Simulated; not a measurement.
## Computed properties of Nb2O5 (C2/m)

All numbers come from an electronic-structure code. Calculated for a static, non-magnetic cell.

Structure: a 7-atom cell of Nb2O5 (C2/m) from a materials database, at its r2SCAN minimum. It is monoclinic, C2/m (No. 12); a = 12.895 Å, b = 3.824 Å, c = 3.983 Å, β = 90.7° in the conventional setting, 14.03 Å³ an atom. Around Nb lie 6 O at 1.77–2.21 Å; around O lie 2 Nb at 1.77–2.21 Å; around O lie 2 Nb at 1.90 Å; around O lie 3 Nb at 1.99–2.20 Å.

Band edges at fixed r2SCAN geometry:

| level | k mesh | gap (eV) | kind | edges | least direct gap (eV) |
| --- | --- | --- | --- | --- | --- |
| LDA | 8×8×6 | 2.23 | indirect | L₂ → Y₂ | 2.88 |
| PBE | 8×8×6 | 2.33 | indirect | L₂ → Y₂ | 2.96 |
| PBE+SOC | 8×8×6 | 2.33 | indirect | L₂ → Y₂ | 2.96 |
| r2SCAN | 8×8×6 | 2.73 | indirect | L₂ → Y₂ | 3.36 |
| r2SCANh | 4×4×4 | 3.54 | indirect | L₂ → Y₂ | 4.20 |
| HSE06 | 4×4×4 | 3.72 | indirect | L₂ → Y₂ | 4.43 |
| DDH-PBE0 | 4×4×4 | 4.01 | indirect | L₂ → Y₂ | 4.72 |
| PBE0 | 4×4×4 | 4.48 | indirect | L₂ → Y₂ | 5.20 |

PBE: smearing of 0.02 eV; the others have fixed occupations.
Wave cutoffs: 420 eV, 500 eV (r2SCAN, r2SCANh).

With HSE06 the valence top lies at L₂ and the conduction bottom at Y₂, 3.72 eV higher; the smallest vertical gap, at L₂, is 4.43 eV. Spin-orbit coupling changes the PBE gap by 0.00 eV, to 2.33 eV.

r2SCAN covers 29 % of the step from PBE to HSE06. Spin-orbit coupling moves the least or the direct gap by up to 0.01 eV, so it can be left out where a tenth of an eV counts. All these functionals give a gap of the same kind, indirect.

Only the levels marked +SOC include spin-orbit coupling.

The meshes of the hybrids are coarse, so their gaps aren't converged to the digits shown.

Time and hardware: 11 timed runs behind this (inputs of 7 atoms) took 9.6 s to 3.1 min of wall time each (median 59 s), on 2 threads of AMD EPYC 7R13 (Zen 3), plus one NVIDIA H100 GPU for 5 of the runs. Of these: LDA single point, 9.6 s on 2 threads; r2SCAN single point, 20 s on 2 threads; PBE0 single point, 59 s on one NVIDIA H100 GPU, with 2 threads; r2SCANh single point, 1.9 min on one NVIDIA H100 GPU, with 2 threads. The times give a sense of scale, and aren't a controlled comparison. The hosts were shared, so the times are rough. The program was a development build.
